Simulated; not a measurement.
**NMR crystallography of AlAs with indium replacing Al: given against relaxed positions**

Start: a supercell of AlAs (zinc blende type, F-43m) built from a structure deposited in the COD, with all atoms left at the host's positions.

```cif
data_Al26InAs27
_symmetry_space_group_name_H-M 'F-43m'
_symmetry_Int_Tables_number 216
_cell_length_a 16.9824
_cell_length_b 16.9824
_cell_length_c 16.9824
_cell_angle_alpha 90.000
_cell_angle_beta 90.000
_cell_angle_gamma 90.000
loop_
_atom_site_label
_atom_site_type_symbol
_atom_site_symmetry_multiplicity
_atom_site_Wyckoff_symbol
_atom_site_fract_x
_atom_site_fract_y
_atom_site_fract_z
In In 4 a 0.0000 0.0000 0.0000
Al2 Al 48 h 0.1667 0.0000 0.1667
Al5 Al 16 e 0.3333 0.8333 0.1667
Al9 Al 16 e 0.6667 0.6667 0.3333
Al15 Al 24 f 0.5000 0.6667 0.5000
As28 As 16 e 0.0833 0.9167 0.0833
As29 As 24 g 0.2500 0.9167 0.2500
As33 As 48 h 0.5833 0.7500 0.4167
As41 As 16 e 0.4167 0.5833 0.4167
As54 As 4 c 0.7500 0.2500 0.7500
```

One atom of each set is listed; the run and its k-mesh use a cell of 54 atoms with edges of 12.01, 12.01, 12.01 Å.

Computed with an electronic-structure code: DFT, PBE, plane waves and PAW, scalar-relativistic, 420 eV cutoff, Γ-centred 2×2×2 k-points, Fermi–Dirac smearing 0.01 eV.

The largest force at the start is 1.8 eV/Å. Relaxing the ions at fixed cell moves them by 0.136 Å at most (atom 28, As) and 0.039 Å rms.

| site | moved (Å) | first shell before | first shell after | V_zz before (10²¹ V/m²) | η before |
| --- | --- | --- | --- | --- | --- |
| In | 0.000 | 4 As at 2.45 Å | 4 As at 2.59 Å | 0.00 | – |
| Al2 | 0.024 | 4 As at 2.45 Å | 4 As at 2.43–2.45 Å | 0.022 | 0.79 |
| As28 | 0.136 | 1 In at 2.45 Å, 3 Al at 2.45 Å | 3 Al at 2.43 Å, 1 In at 2.59 Å | 1.02 | 0.00 |
| As29 | 0.004 | 4 Al at 2.45 Å | 4 Al at 2.44–2.45 Å | -0.17 | 0.16 |
| As33 | 0.000 | 4 Al at 2.45 Å | 4 Al at 2.45 Å | 0.13 | 0.58 |
| As41 | 0.001 | 4 Al at 2.45 Å | 4 Al at 2.45 Å | -0.052 | 0.00 |

Question: What are V_zz and η after the relaxation?

Answer: 

```csv
site,V_zz after,η after,change of V_zz
In,0.00,–,0.00
Al2,-0.21,0.67,–
As28,3.52,0.00,+2.50
As29,-1.48,0.08,-1.31
As33,-0.053,0.53,–
As41,-0.032,0.00,+0.02
```

The largest change of V_zz along a kept axis is on As28, from 1.02 to 3.52. Small gradients that grow severalfold: As29 (-0.17 to -1.48). On As33, Al2 the largest principal value lies along another axis in the second run, so the two V_zz can't be compared directly. Other sites with |V_zz| of 0.02 or less aren't listed.

The defect repeats with the cell of 54 atoms, so it feels its images: sites between two images don't show the values beside a lone defect, and zeros or small values of η there can come from the images' arrangement. Without spin–orbit coupling (the program notes it for In) the gradients can shift by some per cent, and by up to a factor of two, as the program warns.
Before: The neighbours have not yet relaxed around the defect (largest force 1.8 eV/Å), so a real crystal will differ.
After: The relaxation keeps the site symmetry -43m of the start, so the impurity can't leave its site; a start off the site could end lower.

Run times: of two timed runs behind this (inputs of 54 atoms), the shorter needed 39 s of wall time and the longer 89 s, on 4 threads of Arm Neoverse V2. Launch command: `dft run input.yaml --threads 4 --pin off --max-ram 8192MiB --backend cpu --events-out ev --progress --plain --runs-dir out`. The machines were shared with other jobs. The program was a development build.
